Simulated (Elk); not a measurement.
# ZrC (Fm-3m) in Elk: further runs

The runs below take ZrC through equation of state, with PBEsol.

All numbers are computed with Elk 11.2.3 (patched build); they aren't measurements. Logs are shortened: lines on timing, memory, paths and dates and some standing lists are left out, and cuts for length are marked.

## Step 1: Starting point

It takes space group Fm-3m (No. 225, cubic). The conventional cell has a = 4.730 Å, b = 4.730 Å, c = 4.730 Å, α = 90.00°, β = 90.00°, γ = 90.00°. Zr (site symmetry m-3m) is surrounded by 6 C at 2.37 Å. Around C (site symmetry m-3m) lie 6 Zr at 2.37 Å.

## Step 2: Equation of state, PBEsol, 12.43 Å³/atom (volume scaled by 0.94)

File elk.in:

```
tasks
  0

xctype
  22

rgkmax
  10.0

gmaxvr
  20.0

lmaxapw
  10

lmaxo
  8

nrmtscf
  1.5

nxlo
  2

lorbcnd
  .true.

nempty
  8

epspot
  1e-06

epsengy
  1e-05

maxscl
  120

stype
  3

swidth
  0.001837466

tforce
  .true.

sppath
  './'

avec
  0.00000000000 4.37796847515 4.37796847515
  4.37796847515 0.00000000000 4.37796847515
  4.37796847515 4.37796847515 0.00000000000

atoms
  2
  'Zr.in'
  1
  0.5000000000 0.5000000000 0.5000000000   0.000 0.000 0.000
  'C.in'
  1
  0.0000000000 0.0000000000 0.0000000000   0.000 0.000 0.000

ngridk
  10 10 10
```

File Zr.in:

```
 'Zr'                                       : spsymb
 'zirconium'                                : spname
  -40.0000                                  : spzn
   166291.1793                              : spmass
  0.316228E-06    2.4700    45.9575    600    : rminsp, rmt, rmaxsp, nrmt
  14                                        : nstsp
   1   0   1   2.00000  T                   : nsp, lsp, ksp, occsp, spcore
   2   0   1   2.00000  T
   2   1   1   2.00000  T
   2   1   2   4.00000  T
   3   0   1   2.00000  T
   3   1   1   2.00000  T
   3   1   2   4.00000  T
   3   2   2   4.00000  T
   3   2   3   6.00000  T
   4   0   1   2.00000  F
   4   1   1   2.00000  F
   4   1   2   4.00000  F
   4   2   2   2.00000  F
   5   0   1   2.00000  F
   1                                        : apword
    0.1500   0  F                           : apwe0, apwdm, apwve
   0                                        : nlx
   5                                        : nlorb
   0   2                                    : lorbl, lorbord
    0.1500   0  F                           : lorbe0, lorbdm, lorbve
    0.1500   1  F
   1   2                                    : lorbl, lorbord
    0.1500   0  F                           : lorbe0, lorbdm, lorbve
    0.1500   1  F
   2   2                                    : lorbl, lorbord
    0.1500   0  F                           : lorbe0, lorbdm, lorbve
    0.1500   1  F
   0   2                                    : lorbl, lorbord
    0.1500   0  F                           : lorbe0, lorbdm, lorbve
   -2.0002   0  T
   1   2                                    : lorbl, lorbord
    0.1500   0  F                           : lorbe0, lorbdm, lorbve
   -1.1708   0  T
```

File C.in:

```
 'C'                                        : spsymb
 'carbon'                                   : spname
  -6.00000                                  : spzn
   21894.16674                              : spmass
  0.816497E-06    1.7100    39.9481    300    : rminsp, rmt, rmaxsp, nrmt
   4                                        : nstsp
   1   0   1   2.00000  T                   : nsp, lsp, ksp, occsp, spcore
   2   0   1   2.00000  F
   2   1   1   1.00000  F
   2   1   2   1.00000  F
   1                                        : apword
    0.1500   0  F                           : apwe0, apwdm, apwve
   0                                        : nlx
   3                                        : nlorb
   0   2                                    : lorbl, lorbord
    0.1500   0  F                           : lorbe0, lorbdm, lorbve
    0.1500   1  F
   1   2                                    : lorbl, lorbord
    0.1500   0  F                           : lorbe0, lorbdm, lorbve
    0.1500   1  F
   0   2                                    : lorbl, lorbord
    0.1500   0  F                           : lorbe0, lorbdm, lorbve
   -0.5012   0  T
```

Potentials or basis: APW+lo converged.

Started as:

```console
OMP_NUM_THREADS=2 elk
```

INFO.OUT:

```text
┌─────────────────────────┐
│ Elk code version 11.2.3 │
└─────────────────────────┘

All units are atomic (Hartree, Bohr, etc.)

┌─────────────────────────────────────────────────┐
│ Ground-state run starting from atomic densities │
└─────────────────────────────────────────────────┘

Lattice vectors :
   0.000000000       4.377968475       4.377968475
   4.377968475       0.000000000       4.377968475
   4.377968475       4.377968475       0.000000000

Reciprocal lattice vectors :
 -0.7175914289      0.7175914289      0.7175914289
  0.7175914289     -0.7175914289      0.7175914289
  0.7175914289      0.7175914289     -0.7175914289

Unit cell volume      :    167.8216109
Brillouin zone volume :    1.478058827

Muffin-tin inner radius fraction :   0.1000000000E-01

Nuclei treated as point charges

Species : 1 (Zr)
 parameters loaded from : Zr.in
 name : zirconium
 nuclear charge    :   -40.00000000
 electronic charge :    40.00000000
 atomic mass :    166291.1793
 muffin-tin radius :    2.470000000
 number of radial points in muffin-tin :    897
 inner part over the whole radius :   0.9911168537E-02
 number on inner part of muffin-tin    :    643
 approximate nuclear radius :   0.8202877663E-04
 number of mesh points to nuclear radius :    329
 atomic positions (lattice), magnetic fields (Cartesian) :
  1 :   0.00000000  0.00000000  0.00000000    0.00000000  0.00000000  0.00000000

Species : 2 (C)
 parameters loaded from : C.in
 name : carbon
 nuclear charge    :   -6.000000000
 electronic charge :    6.000000000
 atomic mass :    21894.16674
 muffin-tin radius :    1.710000000
 number of radial points in muffin-tin :    449
 inner part over the whole radius :   0.9968987800E-02
 number on inner part of muffin-tin    :    311
 approximate nuclear radius :   0.4747601631E-04
 number of mesh points to nuclear radius :    135
 atomic positions (lattice), magnetic fields (Cartesian) :
  1 :   0.50000000  0.50000000  0.50000000    0.00000000  0.00000000  0.00000000

Total number of atoms per unit cell :    2
Total muffin-tin volume :    84.06664855
 ratio of muffin-tin to unit cell volume :   0.5009286235

Spin treatment :
 spin-unpolarised

Number of Bravais lattice symmetries :   48
Number of crystal symmetries         :   48
Crystal has inversion symmetry
Real symmetric eigensolver will be used

k-point grid :     10    10    10
k-point offset :    0.000000000       0.000000000       0.000000000
k-point set is reduced with full crystal symmetry group
Total number of k-points :       47

Muffin-tin radius times maximum |G+k| :    10.00000000
 using average radius
Maximum |G+k| for APW functions       :    4.784688995
Maximum (1/2)|G+k|²                   :    11.44662439
Maximum |G| for potential and density :    20.00000000
Constant for pseudocharge density :   12
 order of it for each species :   19  19
 order of it for pair densities of each species (exact exchange by exxq0 0: 21) :   19  13
Radial integration step length :    1

G-vector grid sizes :     40    40    40
Number of G-vectors :    22659

Maximum angular momentum used for
 APW functions            :   10
 outer part of muffin-tin :    8
 inner part of muffin-tin :    2

Total nuclear charge    :   -46.00000000
Total core charge       :    30.00000000
Total valence charge    :    16.00000000
Total excess charge     :    0.000000000
Total electronic charge :    46.00000000

Effective Wigner radius, rₛ :   0.9549936449

Number of empty states         :     16
Total number of valence states :     25
Total number of core states    :     30

Conduction state local-orbitals added automatically
Third-order local-orbitals added for an l without core states : F
Total number of local-orbitals :    208

Exchange-correlation functional :     22     0     0
 PBEsol, Phys. Rev. Lett. 100, 136406 (2008)
 gradient requirement :    1
 generalised gradient approximation (GGA)

Smearing type :    3
[... 16 lines left out ...]

Energies :
 Fermi                       :     0.21453452080820
 sum of occupied eigenvalues :     -2147.9324093555
 electron kinetic            :      3752.3189317281
 core electron kinetic       :      3679.3591686224
 Coulomb                     :     -7270.4480409374
 Coulomb potential           :     -5745.8881868133
 nuclear-nuclear             :     -458.19803086200
 electron-nuclear            :     -7887.4879887706
 Madelung                    :     -4397.5039475308
 xc potential                :     -154.36315427030
 exchange                    :     -115.02525580710
 correlation                 :     -2.5646432990686
 electron entropic           :    -0.42619001386801E-04
 total energy                :     -3635.7190509345

Density of states at Fermi energy :    4.074805020
 (states/Hartree/unit cell)

Estimated indirect band gap :   0.1204556773E-01
 from k-point 7 to k-point 1
Estimated direct band gap   :   0.3528943950E-01
 at k-point 23

Charges :
 core                        :    30.00000000
 valence                     :    16.00000000
 interstitial                :    2.994832647
 muffin-tins (core leakage)
  species : 1 (Zr)
   atom 1                    :    37.28324169     (  0.6701325745E-05)
  species : 2 (C)
   atom 1                    :    5.721925658     (  0.7455712297E-05)
 total in muffin-tins        :    43.00516735
 total calculated charge     :    45.99983909
 total charge                :    46.00000000
 error                       :   0.1609061673E-03

┌─────────────────┐
│ Loop number : 2 │
└─────────────────┘

Energies :
 Fermi                       :     0.21769708877840
 sum of occupied eigenvalues :     -2147.9263162642
 electron kinetic            :      3752.3162047423
 core electron kinetic       :      3679.3111159062
 Coulomb                     :     -7270.5078205910
 Coulomb potential           :     -5745.7937303624
 nuclear-nuclear             :     -458.19803086200
 electron-nuclear            :     -7887.7022529874
 Madelung                    :     -4397.6109554098
 xc potential                :     -154.44879064409
 exchange                    :     -115.02331961553
 correlation                 :     -2.5650777914189
 electron entropic           :    -0.39230034517702E-04
 total energy                :     -3635.7800524857

Density of states at Fermi energy :    3.740302108
 (states/Hartree/unit cell)

Estimated indirect band gap :   0.1236710123E-01
 from k-point 7 to k-point 1
Estimated direct band gap   :   0.3310484804E-01
 at k-point 23

Charges :
 core                        :    30.00000000
 valence                     :    16.00000000
 interstitial                :    3.001914754
 muffin-tins (core leakage)
  species : 1 (Zr)
   atom 1                    :    37.29832179     (  0.6686665220E-05)
  species : 2 (C)
   atom 1                    :    5.699763452     (  0.7470183061E-05)
 total in muffin-tins        :    42.99808525
 total calculated charge     :    45.99984237
 total charge                :    46.00000000
 error                       :   0.1576314066E-03

RMS change in Kohn-Sham potential (target) :    1.778481197     (  0.1000000000E-05)
Absolute change in total energy (target)   :   0.6100155123E-01 (  0.1000000000E-04)

[... 15 loops left out; their totals and residuals stand in TOTENERGY.OUT and RMSDVS.OUT ...]

┌──────────────────┐
│ Loop number : 18 │
└──────────────────┘

Energies :
 Fermi                       :     0.44104098071880
 sum of occupied eigenvalues :     -2141.6333989602
 electron kinetic            :      3754.5199795096
 core electron kinetic       :      3679.3773542280
 Coulomb                     :     -7272.1408706454
 Coulomb potential           :     -5741.8027441540
 nuclear-nuclear             :     -458.19803086200
 electron-nuclear            :     -7894.8986846958
 Madelung                    :     -4401.2394985684
 xc potential                :     -154.35063431570
 exchange                    :     -115.00322050415
 correlation                 :     -2.5789917032466
 electron entropic           :    -0.89762405079338E-04
 total energy                :     -3635.2031931056

Density of states at Fermi energy :    7.678433100
 (states/Hartree/unit cell)

Estimated indirect band gap :   0.4361888888E-02
 from k-point 28 to k-point 7
Estimated direct band gap   :   0.2402911169E-01
 at k-point 29

Charges :
 core                        :    30.00000000
 valence                     :    16.00000000
 interstitial                :    3.161586786
 muffin-tins (core leakage)
  species : 1 (Zr)
   atom 1                    :    37.83576741     (  0.6282826988E-05)
  species : 2 (C)
   atom 1                    :    5.002645801     (  0.7656829564E-05)
 total in muffin-tins        :    42.83841321
 total calculated charge     :    45.99994299
 total charge                :    46.00000000
 error                       :   0.5701040691E-04

RMS change in Kohn-Sham potential (target) :   0.6498067986E-07 (  0.1000000000E-05)
Absolute change in total energy (target)   :   0.6197022685E-05 (  0.1000000000E-04)

Convergence targets achieved

┌──────────────────┐
│ Loop number : 19 │
└──────────────────┘

Energies :
 Fermi                       :     0.44104098002431
 sum of occupied eigenvalues :     -2141.6333990503
 electron kinetic            :      3754.5199789266
 core electron kinetic       :      3679.3773532952
 Coulomb                     :     -7272.1408701968
 Coulomb potential           :     -5741.8027435228
 nuclear-nuclear             :     -458.19803086200
 electron-nuclear            :     -7894.8986844398
 Madelung                    :     -4401.2394984354
 xc potential                :     -154.35063445412
 exchange                    :     -115.00322050347
 correlation                 :     -2.5789917031340
 electron entropic           :    -0.89762405044498E-04
 total energy                :     -3635.2031932392

Density of states at Fermi energy :    7.678433139
 (states/Hartree/unit cell)

Estimated indirect band gap :   0.4361888570E-02
 from k-point 28 to k-point 7
Estimated direct band gap   :   0.2402911180E-01
 at k-point 29

Charges :
 core                        :    30.00000000
 valence                     :    16.00000000
 interstitial                :    3.161586767
 muffin-tins (core leakage)
  species : 1 (Zr)
   atom 1                    :    37.83576743     (  0.6282829307E-05)
  species : 2 (C)
   atom 1                    :    5.002645799     (  0.7656829827E-05)
 total in muffin-tins        :    42.83841323
 total calculated charge     :    45.99994299
 total charge                :    46.00000000
 error                       :   0.5701041063E-04

┌──────────────────────────────┐
│ Self-consistent loop stopped │
└──────────────────────────────┘

Wrote STATE.OUT

Warning : forces can be off the total's slope at a low rgkmax or by a GGA

Forces :
 species :    1 (Zr)
  atom :    1
   Hellmann-Feynman          :    -0.00000000    0.00000000    0.00000000
   IBS                       :     0.00000000   -0.00000000    0.00000000
   total force               :    -0.00000000    0.00000000    0.00000000
   total magnitude           :     0.00000000
 species :    2 (C)
  atom :    1
   Hellmann-Feynman          :     0.00000000   -0.00000000    0.00000000
   IBS                       :    -0.00000000    0.00000000   -0.00000000
   total force               :     0.00000000   -0.00000000   -0.00000000
   total magnitude           :     0.00000000
```

Wall time 48 s (2 threads of Arm Neoverse V2, shared host); peak memory 0.14 GiB.

Results:

- Free energy: -98918.9182 eV
- Band gap on the k mesh: none (metal or under the smearing width)
- Density of states at the Fermi level: 0.28 states/eV per cell

## Step 3: Equation of state, PBEsol, 12.70 Å³/atom (volume scaled by 0.96)

Edit elk.in of step 2 so:

```diff
@@ -52,5 +52,5 @@
 avec
-  0.00000000000 4.37796847515 4.37796847515
-  4.37796847515 0.00000000000 4.37796847515
-  4.37796847515 4.37796847515 0.00000000000
+  0.00000000000 4.40880025487 4.40880025487
+  4.40880025487 0.00000000000 4.40880025487
+  4.40880025487 4.40880025487 0.00000000000
```

Zr.in is that of step 2.

C.in is that of step 2.

Potentials or basis: APW+lo converged.

Started as:

```console
OMP_NUM_THREADS=2 elk
```

Wall time 49 s (2 threads of Arm Neoverse V2, shared host); peak memory 0.14 GiB.

It converged, with:

* Free energy: -98918.9284 eV
* Band gap on the k mesh: none (metal or under the smearing width)
* Density of states at the Fermi level: 0.29 states/eV per cell

## Step 4: Equation of state, PBEsol, 12.96 Å³/atom (volume scaled by 0.98)

Edit elk.in of step 3 so:

```diff
@@ -52,5 +52,5 @@
 avec
-  0.00000000000 4.40880025487 4.40880025487
-  4.40880025487 0.00000000000 4.40880025487
-  4.40880025487 4.40880025487 0.00000000000
+  0.00000000000 4.43920673472 4.43920673472
+  4.43920673472 0.00000000000 4.43920673472
+  4.43920673472 4.43920673472 0.00000000000
```

Zr.in is that of step 3.

C.in is that of step 3.

Started as:

```console
OMP_NUM_THREADS=2 elk
```

Wall time 49 s (2 threads of Arm Neoverse V2, shared host); peak memory 0.15 GiB.

Results (log left out):

| Quantity | Value |
| --- | --- |
| Free energy | -98918.9222 eV |
| Band gap on the k mesh | none (metal or under the smearing width) |
| Density of states at the Fermi level | 0.29 states/eV per cell |

## Step 5: Equation of state, PBEsol, 13.23 Å³/atom

Edit elk.in of step 4 so:

```diff
@@ -52,5 +52,5 @@
 avec
-  0.00000000000 4.43920673472 4.43920673472
-  4.43920673472 0.00000000000 4.43920673472
-  4.43920673472 4.43920673472 0.00000000000
+  0.00000000000 4.46920228474 4.46920228474
+  4.46920228474 0.00000000000 4.46920228474
+  4.46920228474 4.46920228474 0.00000000000
```

Zr.in is that of step 4.

C.in is that of step 4.

Started as:

```console
OMP_NUM_THREADS=2 elk
```

It took 50 s on 2 threads of Arm Neoverse V2, shared host; peak memory 0.15 GiB.

Results (log left out):

| Property | Result |
| --- | --- |
| Free energy | -98918.9012 eV |
| Band gap on the k mesh | none (metal or under the smearing width) |
| Density of states at the Fermi level | 0.30 states/eV per cell |

## Step 6: Equation of state, PBEsol, 13.49 Å³/atom (volume scaled by 1.02)

Edit elk.in of step 5 so:

```diff
@@ -52,5 +52,5 @@
 avec
-  0.00000000000 4.46920228474 4.46920228474
-  4.46920228474 0.00000000000 4.46920228474
-  4.46920228474 4.46920228474 0.00000000000
+  0.00000000000 4.49880051342 4.49880051342
+  4.49880051342 0.00000000000 4.49880051342
+  4.49880051342 4.49880051342 0.00000000000
```

Zr.in is that of step 5.

C.in is that of step 5.

Potentials or basis: APW+lo converged.

Started as:

```console
OMP_NUM_THREADS=2 elk
```

Run time: 53 s. Hardware: 2 threads of Arm Neoverse V2, shared host; peak memory 0.15 GiB.

Results (log left out):

| Quantity | Value |
| --- | --- |
| Free energy | -98918.8670 eV |
| Band gap on the k mesh | none (metal or under the smearing width) |
| Density of states at the Fermi level | 0.32 states/eV per cell |

## Step 7: Equation of state, PBEsol, 13.76 Å³/atom (volume scaled by 1.04)

Edit elk.in of step 6 so:

```diff
@@ -52,5 +52,5 @@
 avec
-  0.00000000000 4.49880051342 4.49880051342
-  4.49880051342 0.00000000000 4.49880051342
-  4.49880051342 4.49880051342 0.00000000000
+  0.00000000000 4.52801432229 4.52801432229
+  4.52801432229 0.00000000000 4.52801432229
+  4.52801432229 4.52801432229 0.00000000000
```

Zr.in is that of step 6.

C.in is that of step 6.

Started as:

```console
OMP_NUM_THREADS=2 elk
```

It took 53 s on 2 threads of Arm Neoverse V2, shared host; peak memory 0.16 GiB.

It converged, with:

```yaml
Free_energy: -98918.8208 eV
Band_gap_on_the_k_mesh: none (metal or under the smearing width)
Density_of_states_at_the_Fermi_level: 0.33 states/eV per cell
```

## Step 8: Equation of state, PBEsol, 14.02 Å³/atom (volume scaled by 1.06)

Edit elk.in of step 7 so:

```diff
@@ -52,5 +52,5 @@
 avec
-  0.00000000000 4.52801432229 4.52801432229
-  4.52801432229 0.00000000000 4.52801432229
-  4.52801432229 4.52801432229 0.00000000000
+  0.00000000000 4.55685595547 4.55685595547
+  4.55685595547 0.00000000000 4.55685595547
+  4.55685595547 4.55685595547 0.00000000000
```

Zr.in is that of step 7.

C.in is that of step 7.

Started as:

```console
OMP_NUM_THREADS=2 elk
```

Wall time 43 s (2 threads of Arm Neoverse V2, shared host); peak memory 0.16 GiB.

Results (log left out):

```yaml
Free_energy: -98918.7638 eV
Band_gap_on_the_k_mesh: none (metal or under the smearing width)
Density_of_states_at_the_Fermi_level: 0.33 states/eV per cell
```

## Step 9: Equation of state, PBEsol

Potentials or basis: APW+lo converged.

No new run: the results of the series are fitted here.

Results:

```yaml
Equilibrium_volume: 12.73 Å³/atom
Bulk_modulus: 236 GPa
Pressure_derivative_of_the_bulk_modulus: 4.1
```

Energy against volume, from the lowest point:
```
volume (Å³/atom)  energy (meV/atom)
          12.434               5.09
          12.699               0.00
          12.963               3.10
          13.228              13.58
          13.493              30.70
          13.757              53.80
          14.022              82.28
```
